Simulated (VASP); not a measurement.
# NbP (I4_1md) in VASP: a series of runs, part 2 of 2

VASP 6.6.1. Earlier steps stand in the parts before.

### Step 3. Single point, PBE

File INCAR:

```
SYSTEM = NbP
PREC = Accurate
ENCUT = 520
EDIFF = 1E-7
ISMEAR = 0
SIGMA = 0.1
LREAL = .False.
LASPH = .True.
NELM = 80
ALGO = Normal
ISIF = 2
LWAVE = .False.
LCHARG = .False.
GGA = PE
NBANDS = 26
```

File KPOINTS:

```
Automatic mesh
0
Gamma
  24 24 24
  0 0 0
```

File POSCAR:

```
NbP
1.0
   -1.6749232500      1.6749232500      5.7401081800
    1.6749232500     -1.6749232500      5.7401081800
    1.6749232500      1.6749232500     -5.7401081800
Nb P
2 2
Direct
    0.7498808000      0.7498808000      0.0000000000
    0.4998808000      0.9998808000      0.5000000000
    0.3327477700      0.3327477700      0.0000000000
    0.0827477800      0.5827477800      0.5000000000
```

Potentials or basis: VASP PAW PBE potentials, release 64 (Nb_sv, P).

Command:

```
> cat potpaw_PBE.64/Nb_sv/POTCAR potpaw_PBE.64/P/POTCAR > POTCAR
> mpirun -np 1 vasp_std > vasp.out
```

OUTCAR:

```text
SYSTEM = NbP
   PREC = Accurate
   ENCUT = 520
   EDIFF = 1E-7
   ISMEAR = 0
   LREAL = .False.
   LASPH = .True.
   NELM = 80
   ISIF = 2
   GGA = PE

 ion  position               nearest neighbor table
   1  0.750  0.750  0.000-   4 2.55   4 2.55   3 2.55   3 2.55   3 2.55   3 2.55
   2  0.500  1.000  0.500-   3 2.55   3 2.55   4 2.55   4 2.55   4 2.55   4 2.55
   3  0.333  0.333  0.000-   2 2.55   2 2.55   1 2.55   1 2.55   1 2.55   1 2.55
   4  0.083  0.583  0.500-   1 2.55   1 2.55   2 2.55   2 2.55   2 2.55   2 2.55

  LATTYP: Found a body centered tetragonal cell.
[... 899 lines left out ...]
  --------------------------------------------------------------------------------------
  -------------------------------------------------------------------------------------
  Total       -0.5436813     -0.5436813     -0.7089668      0.0000000      0.0000000      0.0000000
  in kB      -13.5233748    -13.5233748    -17.6346401      0.0000000      0.0000000      0.0000000
  external PRESSURE =     -14.8937966 kB  Pullay stress =       0.0000000 kB

 VOLUME and BASIS-vectors are now :
 -----------------------------------------------------------------------------
  energy-cutoff  :      520.00
  volume of cell :       64.41
      direct lattice vectors                 reciprocal lattice vectors
    -1.674923250  1.674923250  5.740108180     0.000000000  0.298521141  0.087106372
     1.674923250 -1.674923250  5.740108180     0.298521141  0.000000000  0.087106372
     1.674923250  1.674923250 -5.740108180     0.298521141  0.298521141  0.000000000

 POSITION                                       TOTAL-FORCE (eV/Angst)
 -----------------------------------------------------------------------------------
      0.00000      0.00000      8.60879         0.000000      0.000000      0.013976
      1.67492      0.00000      5.73874        -0.000000     -0.000000      0.013976
      0.00000      0.00000      3.82002        -0.000000      0.000000     -0.013976
      1.67492      0.00000      0.94996         0.000000     -0.000000     -0.013976
 -----------------------------------------------------------------------------------
    total drift:                               -0.000000     -0.000000      0.000152

  FREE ENERGIE OF THE ION-ELECTRON SYSTEM (eV)
  ---------------------------------------------------
  free  energy   TOTEN  =       -35.3196083093 eV

  energy  without entropy=      -35.3180734399  energy(sigma->0) =      -35.31884087
```

It took 58 min on 1 thread of Intel Xeon Platinum 8259CL at 2.50GHz (Skylake/Cascade Lake), shared host; peak memory 1.5 GiB.

What came out:

* Free energy: -35.3196 eV
* Pressure: -1.5 GPa
* Largest force: 0.014 eV/Å
* Band gap on the k mesh: none (metal or under the smearing width)

Forces on the atoms (eV/Å):
```
Nb   0.000  0.000  0.014
Nb   0.000  0.000  0.014
P    0.000  0.000 -0.014
P    0.000  0.000 -0.014
```

Stress tensor (GPa, compression positive):
```
-1.35  0.00  0.00
 0.00 -1.35  0.00
 0.00  0.00 -1.76
```

### Step 4. Single point, PBE

INCAR: that of step 3 with these lines changed.

```diff
@@ -2,3 +2,3 @@
 PREC = Accurate
-ENCUT = 520
+ENCUT = 200
 EDIFF = 1E-7
```

File KPOINTS:

```
Automatic mesh
0
Gamma
  12 12 12
  0 0 0
```

POSCAR is that of step 3.

Command:

```
> cat potpaw_PBE.64/Nb_sv/POTCAR potpaw_PBE.64/P/POTCAR > POTCAR
> mpirun -np 1 vasp_std > vasp.out
```

It took 2.7 min on 1 thread of Intel Xeon Platinum 8259CL at 2.50GHz (Skylake/Cascade Lake), shared host; peak memory 0.2 GiB.

The run converged, but a check on its numbers failed (symmetry, net force, bounds or a known fault of this set-up), so they aren't taken as properties of the crystal.

Caveat: the cutoff lies under the usual one of these potentials, so the numbers hold a large basis-set error; the pressure on the cell as given is tens of GPa.

### Step 5. Single point, PBE

INCAR: that of step 4 with these lines changed.

```diff
@@ -2,3 +2,3 @@
 PREC = Accurate
-ENCUT = 200
+ENCUT = 250
 EDIFF = 1E-7
```

KPOINTS is that of step 4.

POSCAR is that of step 4.

Command:

```
> cat potpaw_PBE.64/Nb_sv/POTCAR potpaw_PBE.64/P/POTCAR > POTCAR
> mpirun -np 1 vasp_std > vasp.out
```

Run time: 2.1 min. Hardware: 1 thread of Intel Xeon Platinum 8259CL at 2.50GHz (Skylake/Cascade Lake), shared host; peak memory 0.22 GiB.

The run converged, but a check on its numbers failed (symmetry, net force, bounds or a known fault of this set-up), so they aren't taken as properties of the crystal.

Caveat: the cutoff lies under the usual one of these potentials, so the numbers hold a large basis-set error.

### Step 6. Single point, PBE

INCAR: that of step 5 with these lines changed.

```diff
@@ -2,3 +2,3 @@
 PREC = Accurate
-ENCUT = 250
+ENCUT = 300
 EDIFF = 1E-7
```

KPOINTS is that of step 5.

POSCAR is that of step 5.

Potentials or basis: VASP PAW PBE potentials, release 64 (Nb_sv, P).

Command:

```
> cat potpaw_PBE.64/Nb_sv/POTCAR potpaw_PBE.64/P/POTCAR > POTCAR
> mpirun -np 1 vasp_std > vasp.out
```

Wall time 3.3 min (1 thread of Intel Xeon Platinum 8259CL at 2.50GHz (Skylake/Cascade Lake), shared host); peak memory 0.26 GiB.

The run converged. Its results:

```
Free energy            : -35.3029 eV
Largest force          : 0.017 eV/Å
Band gap on the k mesh : none (metal or under the smearing width)
```

Forces on the atoms (eV/Å):
```
Nb   0.000  0.000  0.017
Nb   0.000  0.000  0.017
P    0.000  0.000 -0.017
P    0.000  0.000 -0.017
```

Levels at points of the mesh, in eV from the Fermi level:
| k point | band 14 | band 15 | band 16 | band 17 | band 18 | band 19 | band 20 | band 21 | band 22 | band 23 |
| --- | --- | --- | --- | --- | --- | --- | --- | --- | --- | --- |
| (0.00, 0.00, 0.00) | -2.23 | -2.12 | -1.70 | -1.35 | -1.35 | 0.84 | 1.60 | 2.66 | 3.14 | 3.14 |
| (0.50, 0.00, 0.00) | -3.20 | -2.30 | -1.86 | -1.50 | -0.12 | 0.08 | 1.31 | 2.44 | 2.64 | 3.27 |
| (0.50, 0.50, 0.00) | -4.61 | -2.84 | -2.84 | -0.42 | -0.42 | 2.96 | 2.96 | 3.06 | 3.06 | 4.02 |
| (0.50, 0.50, 0.50) | -2.69 | -2.65 | -2.65 | -0.52 | -0.52 | 1.19 | 1.19 | 2.30 | 2.30 | 3.57 |

Caveat: the cutoff is under 1.25 times the usual one of these potentials, so pressure, stress and relaxed cells hold a basis-set (Pulay) error.

### Step 7. The runs side by side

```tsv
k mesh	cutoff (eV)	gap on the mesh (eV)	pressure (GPa)	largest force (eV/Å)
18 × 18 × 18	520	none	-1.5	0.01
24 × 24 × 24	520	none	-1.5	0.01
12 × 12 × 12	300	none	-	0.02
```

Alike in all rows: task single point; level PBE; potentials or basis VASP PAW PBE potentials, release 64 (Nb_sv, P); no spin polarisation; cell as given; smearing gaussian 0.1 eV.

Every run on the cell as given and a fine mesh finds a metal.

Caveats: the cutoff is under 1.25 times the usual one of these potentials, so pressure, stress and relaxed cells hold a basis-set (Pulay) error (some runs).

Absolute energies hang on the potentials; compare differences alone.
